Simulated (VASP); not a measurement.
# ZrH2 (I4/mmm) in VASP: equation of state

How stiff is ZrH2 in PBE, and what volume does it want? The cell is scaled to several volumes.

All numbers are computed with VASP 6.6.1; they aren't measurements. Logs are shortened: lines on timing, memory, paths and dates and some standing lists are left out, and cuts for length are marked.

**1. Starting point**

It takes space group I4/mmm (No. 139, tetragonal). Conventional cell: a = 3.506 Å, b = 3.506 Å, c = 4.455 Å, α = 90.00°, β = 90.00°, γ = 90.00°. Zr (site symmetry 4/mmm) has 8 H at 2.08 Å as nearest neighbours. H (site symmetry -4m2) is surrounded by 4 Zr at 2.08 Å and 2 H at 2.23 Å.

**2. Equation of state, PBE, 8.58 Å³/atom (volume scaled by 0.94)**

Contents of INCAR:

```
SYSTEM = ZrH2
ALGO     = Normal         ! electronic algorithm
EDIFF    = 1E-7           ! SCF threshold, eV
ENCUT    = 520            ! plane-wave cutoff, eV
GGA      = PE             ! functional
ISIF     = 2              ! what is computed and relaxed
ISMEAR   = -1             ! smearing method
LASPH    = .TRUE.         ! aspherical terms in the spheres
LCHARG   = .FALSE.        ! write CHGCAR
LREAL    = .FALSE.        ! projectors in reciprocal space
LWAVE    = .FALSE.        ! write WAVECAR
NBANDS   = 14             ! bands
NELM     = 60             ! most SCF steps
PREC     = Accurate       ! precision mode
SIGMA    = 0.05           ! smearing width, eV
```

Contents of KPOINTS:

```
k-points
0
G
  11 11 11
  0 0 0
```

Contents of POSCAR:

```
ZrH2
1.0
   -1.7172144486      1.7172144486      2.1820280572
    1.7172144486     -1.7172144486      2.1820280572
    1.7172144486      1.7172144486     -2.1820280572
Zr H
1 2
Direct
    0.0000000000      0.0000000000      0.0000000000
    0.2500000000      0.7500000000      0.5000000000
    0.7500000000      0.2500000000      0.5000000000
```

Potentials or basis: VASP PAW PBE potentials, release 64 (Zr_sv, H).

Started as:

```console
cat potpaw_PBE.64/Zr_sv/POTCAR potpaw_PBE.64/H/POTCAR > POTCAR
mpirun -np 1 vasp_std > vasp.out
```

OUTCAR:

```text
SYSTEM = ZrH2
   EDIFF = 1E-7
   ENCUT = 520
   GGA = PE
   ISIF = 2
   ISMEAR = -1
   LASPH = .TRUE.
   LREAL = .FALSE.
   NELM = 60
   PREC = Accurate

 ion  position               nearest neighbor table
   1  0.000  0.000  0.000-   3 2.03   2 2.03   2 2.03   3 2.03   2 2.03   3 2.03   3 2.03   2 2.03

   2  0.250  0.750  0.500-   1 2.03   1 2.03   1 2.03   1 2.03
   3  0.750  0.250  0.500-   1 2.03   1 2.03   1 2.03   1 2.03

  LATTYP: Found a body centered tetragonal cell.
 ALAT       =     3.4344288972
 C/A-ratio  =     1.2706788363

  Lattice vectors:

 A1 = (  -1.7172144486,   1.7172144486,   2.1820280572)
 A2 = (   1.7172144486,  -1.7172144486,   2.1820280572)
 A3 = (   1.7172144486,   1.7172144486,  -2.1820280572)

Analysis of symmetry for initial positions (statically):
=====================================================================
 Subroutine PRICEL returns:
 Original cell was already a primitive cell.

 Routine SETGRP: Setting up the symmetry group for a
 body centered tetragonal supercell.

 Subroutine GETGRP returns: Found 16 space group operations
 (whereof 16 operations were pure point group operations)
 out of a pool of 16 trial point group operations.

The static configuration has the point symmetry D_4h.

Analysis of symmetry for dynamics (positions and initial velocities):
=====================================================================
 Subroutine PRICEL returns:
 Original cell was already a primitive cell.

 Routine SETGRP: Setting up the symmetry group for a
 body centered tetragonal supercell.

 Subroutine GETGRP returns: Found 16 space group operations
 (whereof 16 operations were pure point group operations)
 out of a pool of 16 trial point group operations.

The dynamic configuration has the point symmetry D_4h.

 Subroutine INISYM returns: Found 16 space group operations
 (whereof 16 operations are pure point group operations),
 and found     1 'primitive' translations

----------------------------------------------------------------------------------------

                                     Primitive cell

  volume of cell :      25.7377

  direct lattice vectors                    reciprocal lattice vectors
    -1.717214449  1.717214449  2.182028057     0.000000000  0.291169225  0.229144625
     1.717214449 -1.717214449  2.182028057     0.291169225  0.000000000  0.229144625
     1.717214449  1.717214449 -2.182028057     0.291169225  0.291169225  0.000000000

  length of vectors
     3.264796681  3.264796681  3.264796681     0.370522302  0.370522302  0.411775467

  position of ions in fractional coordinates (direct lattice)
     0.000000000  0.000000000  0.000000000
     0.250000000  0.750000000  0.500000000
     0.750000000  0.250000000  0.500000000

  ion indices of the primitive-cell ions
   primitive index   ion index
                 1           1
                 2           2
                 3           3

----------------------------------------------------------------------------------------

 KPOINTS: k-points

Automatic generation of k-mesh.
 Grid dimensions read from file:
 generate k-points for:   11   11   11

 Generating k-lattice:

  Cartesian coordinates                     Fractional coordinates (reciprocal lattice)
     0.000000000  0.026469930  0.020831330     0.090909091  0.000000000  0.000000000
     0.026469930  0.000000000  0.020831330     0.000000000  0.090909091  0.000000000
     0.026469930  0.026469930  0.000000000     0.000000000  0.000000000  0.090909091

  Length of vectors
     0.033683846  0.033683846  0.037434133

  Shift w.r.t. Gamma in fractional coordinates (k-lattice)
     0.000000000  0.000000000  0.000000000

 Subroutine IBZKPT returns following result:
 ===========================================

 Found    126 irreducible k-points:

 Following reciprocal coordinates:
            Coordinates               Weight
  0.000000  0.000000  0.000000      1.000000
  0.090909  0.000000  0.000000      8.000000
  0.181818  0.000000  0.000000      8.000000
  0.272727 -0.000000  0.000000      8.000000
  0.363636 -0.000000  0.000000      8.000000
  0.454545  0.000000  0.000000      8.000000
[... 42 lines left out ...]
 -0.090909  0.181818  0.090909      8.000000
  0.272727  0.272727  0.090909      8.000000
 [... further k-points ...]
   k-points           NKPTS =    126   k-points in BZ     NKDIM =    126   number of bands    NBANDS=     14
   number of dos      NEDOS =    301   number of ions     NIONS =      3
   total plane-waves  NPLWV =  13824
   dimension x,y,z NGX =    24 NGY =   24 NGZ =   24
   dimension x,y,z NGXF=    48 NGYF=   48 NGZF=   48
   ions per type =               1   2
   NGX,Y,Z   is equivalent  to a cutoff of  12.22, 12.22, 12.22 a.u.
   NGXF,Y,Z  is equivalent  to a cutoff of  24.44, 24.44, 24.44 a.u.
 SYSTEM =  ZrH2
   PREC   = accura    normal or accurate (medium, high low for compatibility)
   ISTART =      0    job   : 0-new  1-cont  2-samecut
   ICHARG =      2    charge: 1-file 2-atom 10-const
   ISPIN  =      1    spin polarized calculation?
   LNONCOLLINEAR =      F non collinear calculations
   LSORBIT =      F    spin-orbit coupling
   LASPH  =      T    aspherical Exc in radial PAW
   ENCUT  =  520.0 eV  38.22 Ry    6.18 a.u.   6.07  6.07  6.07*2*pi/ulx,y,z
   NELM   =     60;   NELMIN=  2; NELMDL= -5     # of ELM steps
   EDIFF  = 0.1E-06   stopping-criterion for ELM
   LREAL  =      F    real-space projection
   EDIFFG = 0.1E-05   stopping-criterion for IOM
   NSW    =      0    number of steps for IOM
   IBRION =     -1    ionic relax: 0-MD 1-quasi-New 2-CG
   NFREE  =      0    steps in history (QN), initial steepest desc. (CG)
   ISIF   =      2    stress and relaxation
   ISYM   =      2    0-nonsym 1-usesym 2-fastsym
   POTIM  = 0.5000    time-step for ionic-motion
   TEBEG  =    0.0;   TEEND  =   0.0 temperature during run
   PSTRESS=    0.0 pullay stress
   NELECT =      14.0000    total number of electrons
   NUPDOWN=      -1.0000    fix difference up-down
   EMIN   =  10.00;   EMAX   =-10.00  energy-range for DOS
   EFERMI =   0.00;   METHOD = LEGACY
   ISMEAR =    -1;   SIGMA  =   0.05  broadening in eV -4-tet -1-fermi 0-gaus
   EFERMI_NEDOS =   21; number of points for ismear=-14 and -15
   IALGO  =     38    algorithm
   IMIX   =      4    mixing-type and parameters
     AMIX     =   0.40;   BMIX     =  1.00
     AMIX_MAG =   1.60;   BMIX_MAG =  1.00
  volume/ion in A,a.u.               =       8.58        57.90
  Fermi-wavevector in a.u.,A,eV,Ry     =   1.336373  2.525379 24.298549  1.785893
  Thomas-Fermi vector in A             =   2.465005
   LORBIT       =      0    0 simple, 1 ext, 2 COOP (PROOUT), +10 PAW based schemes
   GGA     = PE    functional components
[... 5 lines left out ...]
 non-spin polarized calculation
  energy-cutoff  :      520.00
  volume of cell :       25.74
 maximum number of plane-waves:       720
   NGX = 13   NGY = 13   NGZ = 13

 number of electron      14.0000003 magnetization

 Free energy of the ion-electron system (eV)
  ---------------------------------------------------
  ext. energy  EPLUGINS =         0.00000000
  ---------------------------------------------------
  free energy    TOTEN  =       -16.94695482 eV

  energy without entropy =      -16.94190696  energy(sigma->0) =      -16.94443089

 E-fermi :   9.2701     XC(G=0): -11.5066

 val. band max:        9.2490158167   @ k =  -0.2727  -0.2727   0.2727
 cond. band min:       9.2722987150   @ k =   0.0909   0.0000   0.0000
 fundamental gap:      0.0232828983
 Fermi energy:         9.2700636883

 k-point     1 :       0.0000    0.0000    0.0000
  band No.  band energies     occupation
      1     -39.8405      2.00000
      2     -17.5446      2.00000
      3     -17.5446      2.00000
      4     -17.4972      2.00000
      5      -0.7096      2.00000
      6       7.9280      2.00000
      7       8.7665      1.99992
      8       8.7665      1.99992
      9       9.4939      0.02250
     10      11.0289      0.00000
     11      12.1988      0.00000
     12      20.8521      0.00000
     13      21.0749      0.00000
     14      21.0749      0.00000

 k-point     2 :       0.0909    0.0000    0.0000
  band No.  band energies     occupation
      1     -39.8319      2.00000
      2     -17.6056      2.00000
      3     -17.5573      2.00000
      4     -17.5139      2.00000
      5      -0.4853      2.00000
      6       6.6925      2.00000
      7       8.8671      1.99937
      8       9.2723      0.97765
      9      10.6042      0.00000
     10      10.9685      0.00000
     11      12.0583      0.00000
     12      19.3863      0.00000
     13      21.5367      0.00000
     14      22.3030      0.00000

 k-point     3 :       0.1818    0.0000    0.0000
  band No.  band energies     occupation
      1     -39.8087      2.00000
      2     -17.7937      2.00000
      3     -17.5912      2.00000
      4     -17.5293      2.00000
      5       0.1160      2.00000
      6       5.4122      2.00000
      7       9.0099      1.98907
      8       9.6138      0.00207
      9      11.0279      0.00000
     10      11.7221      0.00000
     11      12.6182      0.00000
     12      18.0141      0.00000
     13      22.8036      0.00000
     14      23.3004      0.00000
[... 596 lines left out ...]
 k-point    39 :       0.2727    0.0909    0.0909
  band No.  band energies     occupation
      1     -39.7403      2.00000
      2     -18.2210      2.00000
      3     -17.7660      2.00000
      4     -17.6019      2.00000
      5       1.8907      2.00000
      6       4.0077      2.00000
      7       8.1652      2.00000
      8      10.2888      0.00000
      9      11.8026      0.00000
     10      13.5269      0.00000
     11      15.5876      0.00000
     12      17.4000      0.00000
     13      18.6734      0.00000
     14      21.5948      0.00000

 k-point    40 :       0.3636    0.0909    0.0909
  band No.  band energies     occupation
      1     -39.7254      2.00000
      2     -18.3086      2.00000
      3     -17.8054      2.00000
      4     -17.6144      2.00000
      5       1.9983      2.00000
      6       4.2953      2.00000
      7       7.9917      2.00000
      8      10.1635      0.00000
      9      12.6072      0.00000
     10      13.8625      0.00000
     11      15.6844      0.00000
     12      16.1361      0.00000
     13      18.7515      0.00000
     14      21.8849      0.00000

 [... further k-points ...]

------------------------ aborting loop because EDIFF is reached ----------------------------------------

  FORCE on cell =-STRESS in cart. coord.  units (eV):
  Direction    XX          YY          ZZ          XY          YZ          ZX
  --------------------------------------------------------------------------------------
  -------------------------------------------------------------------------------------
  Total        1.8680002      1.8680002      1.5598654      0.0000000      0.0000000      0.0000000
  in kB      116.2835030    116.2835030     97.1020318      0.0000000      0.0000000      0.0000000
  external PRESSURE =     109.8896793 kB  Pullay stress =       0.0000000 kB

 VOLUME and BASIS-vectors are now :
 -----------------------------------------------------------------------------
  energy-cutoff  :      520.00
  volume of cell :       25.74
      direct lattice vectors                 reciprocal lattice vectors
    -1.717214449  1.717214449  2.182028057     0.000000000  0.291169225  0.229144625
     1.717214449 -1.717214449  2.182028057     0.291169225  0.000000000  0.229144625
     1.717214449  1.717214449 -2.182028057     0.291169225  0.291169225  0.000000000

 POSITION                                       TOTAL-FORCE (eV/Angst)
 -----------------------------------------------------------------------------------
      0.00000      0.00000      0.00000         0.000000      0.000000     -0.000000
      1.71721      0.00000      1.09101        -0.000000     -0.000000      0.000000
      0.00000      1.71721      1.09101         0.000000     -0.000000     -0.000000
 -----------------------------------------------------------------------------------
    total drift:                                0.000000      0.000000      0.000000

  FREE ENERGIE OF THE ION-ELECTRON SYSTEM (eV)
  ---------------------------------------------------
  free  energy   TOTEN  =       -16.9469548156 eV

  energy  without entropy=      -16.9419069595  energy(sigma->0) =      -16.94443089
```

Run time: 21 s. Hardware: 1 thread of Intel Xeon Platinum 8488C (Sapphire Rapids), shared host; peak memory 0.17 GiB.

Results:

| Item | Value |
| --- | --- |
| Free energy | -16.9470 eV |
| Pressure | 11.0 GPa |
| Band gap on the k mesh | none (metal or under the smearing width) |

**3. Equation of state, PBE, 8.76 Å³/atom (volume scaled by 0.96)**

Contents of INCAR:

```
PREC = Accurate
ENCUT = 520
EDIFF = 1E-7
ISMEAR = -1
SIGMA = 0.05
LREAL = False
LASPH = True
NELM = 80
ALGO = Normal
ISIF = 2
LWAVE = False
LCHARG = False
GGA = PE
NBANDS = 14
```

Contents of KPOINTS:

```
regular mesh
0
Gamma
  11 11 11
```

Contents of POSCAR:

```
ZrH2
1.0
   -1.7293079065      1.7293079065      2.1973949582
    1.7293079065     -1.7293079065      2.1973949582
    1.7293079065      1.7293079065     -2.1973949582
Zr H
1 2
Direct
    0.0000000000      0.0000000000      0.0000000000
    0.2500000000      0.7500000000      0.5000000000
    0.7500000000      0.2500000000      0.5000000000
```

Potentials or basis: VASP PAW PBE potentials, release 64 (Zr_sv, H).

Started as:

```console
cat potpaw_PBE.64/Zr_sv/POTCAR potpaw_PBE.64/H/POTCAR > POTCAR
mpirun -np 1 vasp_std > vasp.out
```

Run time: 26 s. Hardware: 1 thread of Intel Xeon Platinum 8488C (Sapphire Rapids), shared host; peak memory 0.17 GiB.

It converged, with:

| Quantity | Value |
| --- | --- |
| Free energy | -16.9791 eV |
| Pressure | 7.4 GPa |
| Band gap on the k mesh | none (metal or under the smearing width) |

**4. Equation of state, PBE, 8.94 Å³/atom (volume scaled by 0.98)**

Contents of INCAR:

```
PREC = Accurate ; ENCUT = 520
EDIFF = 1E-7 ; ISMEAR = -1
SIGMA = 0.05 ; LREAL = F
LASPH = T ; NELM = 100
ALGO = Normal ; ISIF = 2
LWAVE = F ; LCHARG = F
GGA = PE ; NBANDS = 14
```

Contents of KPOINTS:

```
Automatic mesh
0
Gamma
  11 11 11
```

Contents of POSCAR:

```
ZrH2
1.0
   -1.7412345448      1.7412345448      2.2125498851
    1.7412345448     -1.7412345448      2.2125498851
    1.7412345448      1.7412345448     -2.2125498851
Zr H
1 2
Direct
    0.0000000000      0.0000000000      0.0000000000
    0.2500000000      0.7500000000      0.5000000000
    0.7500000000      0.2500000000      0.5000000000
```

Started as:

```console
cat potpaw_PBE.64/Zr_sv/POTCAR potpaw_PBE.64/H/POTCAR > POTCAR
mpirun -np 1 vasp_std > vasp.out
```

Run time: 38 s. Hardware: 1 thread of Intel Xeon Platinum 8488C (Sapphire Rapids), shared host; peak memory 0.18 GiB.

Results (log left out):

```yaml
Free_energy: -16.9997 eV
Pressure: 4.2 GPa
Band_gap_on_the_k_mesh: none (metal or under the smearing width)
```

**5. Equation of state, PBE, 9.31 Å³/atom (volume scaled by 1.02)**

Contents of INCAR:

```
SYSTEM = ZrH2
PREC = Accurate
ENCUT = 520
EDIFF = 1E-7
ISMEAR = -1
SIGMA = 0.05
LREAL = .FALSE.
LASPH = .TRUE.
NELM = 100
ALGO = Normal
ISIF = 2
LWAVE = .FALSE.
LCHARG = .FALSE.
GGA = PE
NBANDS = 14
```

Contents of KPOINTS:

```
Automatic mesh
0
G
  11 11 11
  0 0 0
```

Contents of POSCAR:

```
ZrH2
1.0
   -1.7646096099      1.7646096099      2.2422520855
    1.7646096099     -1.7646096099      2.2422520855
    1.7646096099      1.7646096099     -2.2422520855
Zr H
1 2
Direct
    0.0000000000      0.0000000000      0.0000000000
    0.2500000000      0.7500000000      0.5000000000
    0.7500000000      0.2500000000      0.5000000000
```

Started as:

```console
cat potpaw_PBE.64/Zr_sv/POTCAR potpaw_PBE.64/H/POTCAR > POTCAR
mpirun -np 1 vasp_std > vasp.out
```

Run time: 41 s. Hardware: 1 thread of Intel Xeon Platinum 8488C (Sapphire Rapids), shared host; peak memory 0.19 GiB.

The run converged. Its results:

| Quantity | Value |
| --- | --- |
| Free energy | -17.0103 eV |
| Pressure | -1.4 GPa |
| Band gap on the k mesh | none (metal or under the smearing width) |

[end of part 1 of 2]
